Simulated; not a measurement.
# HfN (Fm-3m): convergence with smearing width

Aim: find how far smearing width must go before the results for HfN settle, at LDA. This setting moves, with any that are tied to it; all else stays.

All numbers are computed with an electronic-structure code; they aren't measurements. Logs are shortened: lines on timing, memory, paths and dates and some standing lists are left out, and cuts for length are marked.

**1. The crystal as given**

Symmetry: Fm-3m, No. 225, cubic system. The conventional cell has a = 4.512 Å, b = 4.512 Å, c = 4.512 Å, α = 90.00°, β = 90.00°, γ = 90.00°. Hf (site symmetry m-3m) has 6 N at 2.26 Å as nearest neighbours. N (site symmetry m-3m) has 6 Hf at 2.26 Å as nearest neighbours.

**2. With smearing width 0.3 eV**

input.yaml reads:

```yaml
crystal:
  lattice:
    - [0.0, 2.256, 2.256]
    - [2.256, 0.0, 2.256]
    - [2.256, 2.256, 0.0]
  atoms:
    - { symbol: Hf, position: [0.0, 0.0, 0.0] }
    - { symbol: "N", position: [0.5, 0.5, 0.5] }
hamiltonian:
  xc: lda
  pseudopotentials: { kind: paw }
kpoints:
  mp_grid: { grid: [9, 9, 9] }
scf:
  occupations: { method: fermi_dirac, width: 0.3 }
output:
  forces: true
  stress: true
  eigenvalues: true
```

Potentials or basis: built-in PAW.

Launch:

```sh
$ dft run input.yaml --threads 2 --pin off --max-ram 5632MiB --backend cpu --events-out ev --progress --plain --runs-dir out
```

Run time: 0.86 s. Hardware: 2 threads of Arm Neoverse V2, shared host; peak memory 0.28 GiB.

What came out:

| Quantity | Value |
| --- | --- |
| Free energy | -15854.7200 eV |
| Pressure | -7.7 GPa |
| Band gap on the k mesh | none (metal or under the smearing width) |

**3. With smearing width 0.2 eV**

input.yaml: that of step 2 with these lines changed.

```diff
@@ -14,3 +14,3 @@
 scf:
-  occupations: { method: fermi_dirac, width: 0.3 }
+  occupations: { method: fermi_dirac, width: 0.2 }
 output:
```

Potentials or basis: built-in PAW.

Launch:

```sh
$ dft run input.yaml --threads 2 --pin off --max-ram 5632MiB --backend cpu --events-out ev --progress --plain --runs-dir out
```

It took 0.64 s on 2 threads of Arm Neoverse V2, shared host; peak memory 0.27 GiB.

What came out:

- Free energy: -15854.6750 eV
- Pressure: -8.1 GPa
- Band gap on the k mesh: none (metal or under the smearing width)

**4. With smearing width 0.15 eV**

input.yaml: that of step 3 with these lines changed.

```diff
@@ -14,3 +14,3 @@
 scf:
-  occupations: { method: fermi_dirac, width: 0.2 }
+  occupations: { method: fermi_dirac, width: 0.15 }
 output:
```

Launch:

```sh
$ dft run input.yaml --threads 2 --pin off --max-ram 5632MiB --backend cpu --events-out ev --progress --plain --runs-dir out
```

It took 0.67 s on 2 threads of Arm Neoverse V2, shared host; peak memory 0.27 GiB.

Results:

| Quantity | Value |
| --- | --- |
| Free energy | -15854.6593 eV |
| Pressure | -8.2 GPa |
| Band gap on the k mesh | none (metal or under the smearing width) |

**5. With smearing width 0.1 eV**

input.yaml: that of step 4 with these lines changed.

```diff
@@ -14,3 +14,3 @@
 scf:
-  occupations: { method: fermi_dirac, width: 0.15 }
+  occupations: { method: fermi_dirac, width: 0.1 }
 output:
```

Launch:

```sh
$ dft run input.yaml --threads 2 --pin off --max-ram 5632MiB --backend cpu --events-out ev --progress --plain --runs-dir out
```

It took 0.73 s on 2 threads of Arm Neoverse V2, shared host; peak memory 0.27 GiB.

Results:

| Property | Result |
| --- | --- |
| Free energy | -15854.6474 eV |
| Pressure | -8.3 GPa |
| Band gap on the k mesh | none (metal or under the smearing width) |

**6. With smearing width 0.05 eV**

input.yaml: that of step 5 with these lines changed.

```diff
@@ -14,3 +14,3 @@
 scf:
-  occupations: { method: fermi_dirac, width: 0.1 }
+  occupations: { method: fermi_dirac, width: 0.05 }
 output:
```

Potentials or basis: built-in PAW.

Launch:

```sh
$ dft run input.yaml --threads 2 --pin off --max-ram 5632MiB --backend cpu --events-out ev --progress --plain --runs-dir out
```

It took 0.66 s on 2 threads of Arm Neoverse V2, shared host; peak memory 0.27 GiB.

Results (log left out):

| Item | Value |
| --- | --- |
| Free energy | -15854.6383 eV |
| Pressure | -8.3 GPa |
| Band gap on the k mesh | none (metal or under the smearing width) |

**7. With smearing width 0.025 eV**

input.yaml: that of step 6 with these lines changed.

```diff
@@ -14,3 +14,3 @@
 scf:
-  occupations: { method: fermi_dirac, width: 0.05 }
+  occupations: { method: fermi_dirac, width: 0.025 }
 output:
```

Launch:

```sh
$ dft run input.yaml --threads 2 --pin off --max-ram 5632MiB --backend cpu --events-out ev --progress --plain --runs-dir out
```

Wall time 0.71 s (2 threads of Arm Neoverse V2, shared host); peak memory 0.27 GiB.

Results (log left out):

- Free energy: -15854.6348 eV
- Pressure: -8.3 GPa
- Band gap on the k mesh: none (metal or under the smearing width)

**8. With smearing width 0.01 eV**

input.yaml: that of step 7 with these lines changed.

```diff
@@ -14,3 +14,3 @@
 scf:
-  occupations: { method: fermi_dirac, width: 0.025 }
+  occupations: { method: fermi_dirac, width: 0.01 }
 output:
```

Launch:

```sh
$ dft run input.yaml --threads 2 --pin off --max-ram 5632MiB --backend cpu --events-out ev --progress --plain --runs-dir out
```

Run time: 0.67 s. Hardware: 2 threads of Arm Neoverse V2, shared host; peak memory 0.27 GiB.

The run converged. Its results:

- Free energy: -15854.6330 eV
- Pressure: -8.3 GPa
- Band gap on the k mesh: none (metal or under the smearing width)

**9. With smearing width 0.005 eV**

input.yaml: that of step 8 with these lines changed.

```diff
@@ -14,3 +14,3 @@
 scf:
-  occupations: { method: fermi_dirac, width: 0.01 }
+  occupations: { method: fermi_dirac, width: 0.005 }
 output:
```

Potentials or basis: built-in PAW.

Launch:

```sh
$ dft run input.yaml --threads 2 --pin off --max-ram 5632MiB --backend cpu --events-out ev --progress --plain --runs-dir out
```

What it wrote:

```text
Warning: RAYON_NUM_THREADS=2 ignored (pool sized by the plan → 2); use --threads N
Engine: dft, aarch64-unknown-linux-gnu
Pseudopotentials: kind: paw
Pseudopotential: Hf, paw, valence charge 26, recommended cutoff 420 eV (normal), Hf.paw
Pseudopotential: N, paw, valence charge 5, recommended cutoff 420 eV (normal), N.paw
Functional definition: SPW92
  exchange = slater_x
  correlation = pw_c
Crystal: 2 atoms, lattice volume = 22.964 Å³
Basis set: ecut = 420 eV, 459 PW (Γ)
Bands: 20, of which v1, the nominal top of the filled ones, is band 16 counted from 1 (15 counted from 0)
Symmetry: 48 space group operations
Space group: Fm-3m (ITA 225), of the structure as read, at distance tolerance 2.8e-5 Å
k-points: 35 of 729
Non-local potential: Hf, projectors of the file, l = 0: 3, l = 1: 2, l = 2: 2, l = 3: 3
Non-local potential: N, projectors of the file, l = 0: 2, l = 1: 2, l = 2: 1
PAW form: soft (Blöchl's): semilocal exchange-correlation on the pseudo side does not see the compensation charge
PAW frozen core: Hf, regenerated for the run's functional, and the local potential with it (the file was generated under x = pbe(κ = 0.804, μ = 0.2195149727645171), c = pbe(β = 0.06672455060314922))
PAW frozen core: N, regenerated for the run's functional, and the local potential with it (the file was generated under x = pbe(κ = 0.804, μ = 0.2195149727645171), c = pbe(β = 0.06672455060314922))
PAW one-centre angular grid: Hf, 590 points (default); XC on 64 Gauss nodes
PAW one-centre angular grid: N, 110 points (default); XC on 64 Gauss nodes
Initial density: superposition of atomic densities (neutral atoms: chi_scale 0, normalization atom), corrected by the library's trained network
Initial wavefunctions: pseudopotential atomic-orbital guess
Functional: x = slater, c = lda
SCF iter   1: F=—  HF=-15854.635008 eV  |F-HF|=—  |Δ(HF+E_count)|=         —  Δρ=7.13e-3  dr2=9.31e-3  ethr=1.77e-3  ⟨swp⟩=5.6  Hψ=3013  notcnv=0
preconditioner: auto → Kerker (q_TF=auto, 2.868 Å⁻¹)  [metal: Δε(μ)=0.004 eV  Ē_g=19.008 eV  σ=0.005 eV  W_gap=0.18  n_scr=14 (ndim 8)  ℏωp=41.7 eV  f_vac=0.000  D(μ)=8.52/eV (n_scr^D=180)]
SCF iter   2: F=—  HF=-15854.632683 eV  |F-HF|=—  |Δ(HF+E_count)|=   2.32e-3  Δρ=3.06e-3  dr2=7.82e-4  ethr=3.00e-5  ⟨swp⟩=2.3  Hψ=1227  notcnv=0  defer=16
SCF iter   3: F=—  HF=-15854.632499 eV  |F-HF|=—  |Δ(HF+E_count)|=   1.84e-4  Δρ=1.34e-3  dr2=1.74e-4  ethr=2.52e-6  ⟨swp⟩=2.0  Hψ=1193  notcnv=0  defer=16
SCF iter   4: F=—  HF=-15854.632433 eV  |F-HF|=—  |Δ(HF+E_count)|=   6.58e-5  Δρ=3.99e-4  dr2=1.52e-5  ethr=5.62e-7  ⟨swp⟩=2.0  Hψ=1035  notcnv=0  defer=16
SCF iter   5: F=—  HF=-15854.632431 eV  |F-HF|=—  |Δ(HF+E_count)|=   2.38e-6  Δρ=9.32e-5  dr2=6.66e-7  ethr=4.90e-8  ⟨swp⟩=2.0  Hψ=1179  notcnv=0  defer=16
SCF iter   6: F=-15854.632431 eV  HF=-15854.632431 eV  |F-HF|=1.33e-9  |Δ(HF+E_count)|=   1.95e-7  Δρ=9.17e-6  dr2=1.16e-8  ethr=3.23e-10  ⟨swp⟩=6.6  Hψ=3110  notcnv=0
SCF 1 converged in 6 iterations: F = -15854.632431 eV  dr2 = 1.16e-8
SCF converged after 6 iterations
Free energy (F): -15854.632431 eV
Harris-Foulkes:  -15854.632431 eV  (|F-HF|=1.33e-9)
Internal energy: -15854.631889 eV  (E = F + TS)
E sigma→0 (E₀):  -15854.632160 eV
Entropy (-TS):   -0.000542 eV (-0.271 meV/atom)
Fermi energy:    23.555494 eV
--- Per-component energies (eV) ---
  E_band       = 174.044169
  E_kinetic    = 556.955742
  E_local      = -4723.403466  (includes V_loc(G=0)·N_el)
  E_nonlocal   = -1185.532332
  E_hartree    = 2237.803312
  E_xc         = -358.586721
  E_vxc        = -344.748921  (∫ρ·V_xc dr)
  E_paw        = -6803.715224  (= ΣΔE_a)
  E_vpaw       = 1395.170647  (= ΣTr[D̂ρ^β])
  E_aug_tail   = 0.000091  (compensation charges beyond the density's cutoff)
  E_ewald      = -5580.690577
  E_core_change = 2.537287  (= ΣΔE_core)
  E_smearing   = -0.000542  (= −TS)
  E_closure    = 0.000000  (closes the sum)
  Σ components = -15854.632431   (vs F -15854.632431, Δ=0.00e0)
--- Forces (eV/Å), atoms counted from 1 ---
  atom   1  Hf    -0.00000000     0.00000000     0.00000000
  atom   2  N      0.00000000     0.00000000    -0.00000000
  max |Σ_I F_I| component: 5.65e-30 eV/Å
--- Stress (GPa, compression-positive) ---
       -8.288075       0.000000       0.000000
        0.000000      -8.288075       0.000000
        0.000000      -0.000000      -8.288075
  P = ⅓ Tr σ = -8.2881 GPa (-82.881 kbar)
--- Band table (eV; the first three rows and the last of 35) ---
  k-point 0: bands = ["-39.0931", "-7.4949", "-7.4949", "-7.4949", "6.2754", "10.9150", "10.9150", "10.9150", "10.9488", "11.0495", "11.0495", "11.0495", "20.6987", "20.6987", "20.6987", "23.1595", "23.1595", "23.1595", "25.4707", "25.4707"]
  k-point 1: bands = ["-39.0858", "-7.6203", "-7.5053", "-7.5053", "6.5563", "10.9183", "10.9253", "10.9253", "10.9551", "11.0408", "11.0408", "11.0499", "19.5902", "20.0121", "20.0121", "23.4651", "23.5643", "23.5643", "26.3434", "26.3852"]
  k-point 2: bands = ["-39.0672", "-7.9237", "-7.5316", "-7.5316", "7.2849", "10.9401", "10.9526", "10.9526", "10.9733", "11.0203", "11.0203", "11.0508", "17.7013", "18.8567", "18.8567", "23.9796", "24.5503", "24.5503", "27.9371", "28.3349"]
  k-point 34: bands = ["-39.0109", "-8.1331", "-8.0100", "-7.8115", "8.0086", "10.9645", "10.9782", "10.9856", "11.0011", "11.0053", "11.0270", "11.0725", "17.2441", "18.1461", "18.1945", "24.0964", "25.4366", "28.9034", "29.0220", "30.1126"]
```

It took 0.59 s on 2 threads of Arm Neoverse V2, shared host; peak memory 0.27 GiB.

What came out:

```
Free energy            : -15854.6324 eV
Pressure               : -8.3 GPa
Band gap on the k mesh : none (metal or under the smearing width)
```

**10. Summary**

```
smearing width  energy less the tightest run, at zero smearing (meV/atom)  pressure (GPa)  SCF cycles  CPU time (s)  peak memory (GiB)
        0.3 eV                                                      -2.90           -7.74           7           1.5               0.28
        0.2 eV                                                      -3.60           -8.12           6           1.1               0.27
       0.15 eV                                                      -3.36           -8.23           7           1.1               0.27
        0.1 eV                                                      -2.40           -8.29           7           1.2               0.27
       0.05 eV                                                      -1.14           -8.30           7           1.1               0.27
      0.025 eV                                                      -0.54           -8.30           7           1.2               0.27
       0.01 eV                                                      -0.13           -8.30           6           1.1               0.27
      0.005 eV                                                       0.00           -8.29           6             1               0.27
```

Against the tightest run, the energy stays within 1 meV/atom from 0.025 eV on; the pressure stays within 0.1 GPa from 0.15 eV on. Narrower smearing needs a denser k mesh, so at a fixed mesh the narrowest width isn't the most accurate. The tightest run that finished is the yardstick and may itself not be fully converged.

Caveats: the PAW data sets come from PBE, with cores solved anew for the run's functional, which leaves a small shift of forces and pressure.
